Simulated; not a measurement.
## Where the states of Ti2Cd lie

```xyz
3
Lattice="-1.4239 1.4239 6.7375 1.4239 -1.4239 6.7375 1.4239 1.4239 -6.7375" Properties=species:S:1:pos:R:3 pbc="T T T"
Ti    0.0000    0.0000    9.1278
Ti    0.0000    0.0000    4.3472
Cd    0.0000    0.0000    0.0000
```

The conventional cell has a = 2.848 Å, b = 2.848 Å, c = 13.475 Å, α = 90.00°, β = 90.00°, γ = 90.00°. Ti (atom 1) has 8 Ti at 2.81 to 2.85 Å and 4 Cd at 3.13 Å as nearest neighbours. Cd (atom 3) is surrounded by 4 Cd at 2.85 Å and 8 Ti at 3.13 Å.

The cell is the one relaxed in the Materials Project (mp-30501), not relaxed further here; entries there can be hypothetical.

These are results of DFT, PBE, all-electron LAPW, scalar-relativistic, not measurements.

Numerical set-up: a Γ-centred 16×16×16 k mesh, Fermi–Dirac smearing of 0.05 eV, basis error target 1 meV/atom, no spin polarisation.

States per eV and cell, averaged over 0.6 eV, from -10.0 to 0.6 eV, with energies (bin centres) from the Fermi level; empty bins are left out. The partial columns, the largest 5 alone, are projections on Löwdin-orthogonalised atomic shells (those that the program's projection atoms carry: the occupied ones and, for some elements, an empty d or f shell; other empty shells have no column), summed over atoms of an element. Weights on diffuse s and p shells depend on that basis and aren't pure angular character.

```json
{"E (eV)": "-9.8", "total": "0.42", "Cd 4d": "0.42", "Ti 3d": "0.00", "Ti 4s": "0.00", "Cd 5s": "0.00", "Ti 3p": "0.00"}
{"E (eV)": "-9.2", "total": "5.38", "Cd 4d": "5.25", "Ti 3d": "0.03", "Ti 4s": "0.03", "Cd 5s": "0.07", "Ti 3p": "0.00"}
{"E (eV)": "-8.6", "total": "7.62", "Cd 4d": "7.52", "Ti 3d": "0.04", "Ti 4s": "0.03", "Cd 5s": "0.02", "Ti 3p": "0.00"}
{"E (eV)": "-8.0", "total": "3.11", "Cd 4d": "3.06", "Ti 3d": "0.02", "Ti 4s": "0.00", "Cd 5s": "0.03", "Ti 3p": "0.00"}
{"E (eV)": "-7.4", "total": "0.32", "Cd 4d": "0.14", "Ti 3d": "0.00", "Ti 4s": "0.06", "Cd 5s": "0.10", "Ti 3p": "0.00"}
{"E (eV)": "-6.8", "total": "0.34", "Cd 4d": "0.01", "Ti 3d": "0.01", "Ti 4s": "0.10", "Cd 5s": "0.21", "Ti 3p": "0.00"}
{"E (eV)": "-6.2", "total": "0.32", "Cd 4d": "0.01", "Ti 3d": "0.01", "Ti 4s": "0.09", "Cd 5s": "0.20", "Ti 3p": "0.00"}
{"E (eV)": "-5.6", "total": "0.32", "Cd 4d": "0.01", "Ti 3d": "0.02", "Ti 4s": "0.09", "Cd 5s": "0.19", "Ti 3p": "0.00"}
{"E (eV)": "-5.0", "total": "0.41", "Cd 4d": "0.01", "Ti 3d": "0.03", "Ti 4s": "0.16", "Cd 5s": "0.19", "Ti 3p": "0.00"}
{"E (eV)": "-4.4", "total": "0.52", "Cd 4d": "0.01", "Ti 3d": "0.05", "Ti 4s": "0.24", "Cd 5s": "0.18", "Ti 3p": "0.00"}
{"E (eV)": "-3.8", "total": "0.65", "Cd 4d": "0.02", "Ti 3d": "0.09", "Ti 4s": "0.32", "Cd 5s": "0.18", "Ti 3p": "0.01"}
{"E (eV)": "-3.2", "total": "0.83", "Cd 4d": "0.02", "Ti 3d": "0.18", "Ti 4s": "0.40", "Cd 5s": "0.18", "Ti 3p": "0.01"}
{"E (eV)": "-2.6", "total": "1.28", "Cd 4d": "0.03", "Ti 3d": "0.47", "Ti 4s": "0.49", "Cd 5s": "0.23", "Ti 3p": "0.01"}
{"E (eV)": "-2.0", "total": "2.60", "Cd 4d": "0.03", "Ti 3d": "1.73", "Ti 4s": "0.57", "Cd 5s": "0.15", "Ti 3p": "0.02"}
{"E (eV)": "-1.4", "total": "3.22", "Cd 4d": "0.02", "Ti 3d": "2.68", "Ti 4s": "0.24", "Cd 5s": "0.08", "Ti 3p": "0.01"}
{"E (eV)": "-0.8", "total": "4.25", "Cd 4d": "0.02", "Ti 3d": "3.45", "Ti 4s": "0.15", "Cd 5s": "0.06", "Ti 3p": "0.02"}
{"E (eV)": "-0.2", "total": "2.06", "Cd 4d": "0.01", "Ti 3d": "1.56", "Ti 4s": "0.12", "Cd 5s": "0.03", "Ti 3p": "0.00"}
{"E (eV)": "0.4", "total": "3.24", "Cd 4d": "0.01", "Ti 3d": "2.75", "Ti 4s": "0.09", "Cd 5s": "0.09", "Ti 3p": "0.01"}
```

(1) Which of the resolved shells contributes most within 0.3 eV of the Fermi level?

(2) Where is the centre of the filled Cd 4d states between -14 eV and the top of the filled states?

## Answers

(1) Ti 3d, with 80 % of all states there; Ti 4s follows with 4 %.

(2) -8.63 eV from the Fermi level.

Cost: the run behind this (3 atoms in its input) took 2.1 min on one thread (processor not recorded). The program was a development build.
